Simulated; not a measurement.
# HgS under changes of volume

One of the cells (25.047 Å³/atom); the others are scaled copies at fixed shape and fractional positions:

```
Hg S
1.0
     0.00000    2.92585    2.92585
     2.92585    0.00000    2.92585
     2.92585    2.92585    0.00000
Hg S
1 1
Direct
  0.00000 0.00000 0.00000
  0.75000 0.75000 0.75000
```

Measurements of this composition are mostly on another form, of space group No. 152.

```yaml
Program: an electronic-structure code
Functional: SVWN5
Potentials_or_basis: built-in PAW
Cutoff: "420 eV (not typed: the program's choice for these potentials)"
k_mesh: 8 × 8 × 8
Occupations: fermi-dirac, width 0.05 eV
Spin: no spin polarisation
```

```csv
volume (Å³/atom),energy over the lowest point (meV/atom),pressure (GPa)
23.544,8.96,3.0
24.045,2.06,1.4
24.546,0.00,-0.1
25.047,?,?
25.548,8.28,-2.5
26.049,17.70,-3.5
26.550,30.09,-4.4
```

Q: What does the run at 25.047 Å³/atom give?

A: Energy over the lowest point 2.24 meV/atom; pressure -1.3 GPa.

Worked out: A Birch-Murnaghan fit of order 3 (a polynomial in V^(-2/3)) to the other rows has its minimum at 24.53 Å³/atom with B0 = V·E''(V) = 67 GPa and B' = 4.9. It gives 2.24 meV/atom at 25.047 Å³/atom, against the run's 2.24, and -dE/dV = -1.3 GPa, against -1.3.

Energies are extrapolated to zero smearing.

Caveats: the PAW data sets come from PBE, with cores solved anew for the run's functional, which leaves a small shift of forces and pressure.

Timing: 7 timed runs behind this (SVWN5 single point; inputs of 2 atoms) needed 1.3 to 1.8 s of wall time each (median 1.3 s), on 2 threads of Arm Neoverse V1. Launch command: `dft run input.yaml --threads 2 --pin off --max-ram 5120MiB --backend cpu --events-out ev --progress --plain --runs-dir out`. The hosts were shared with other jobs. The program was a development build.
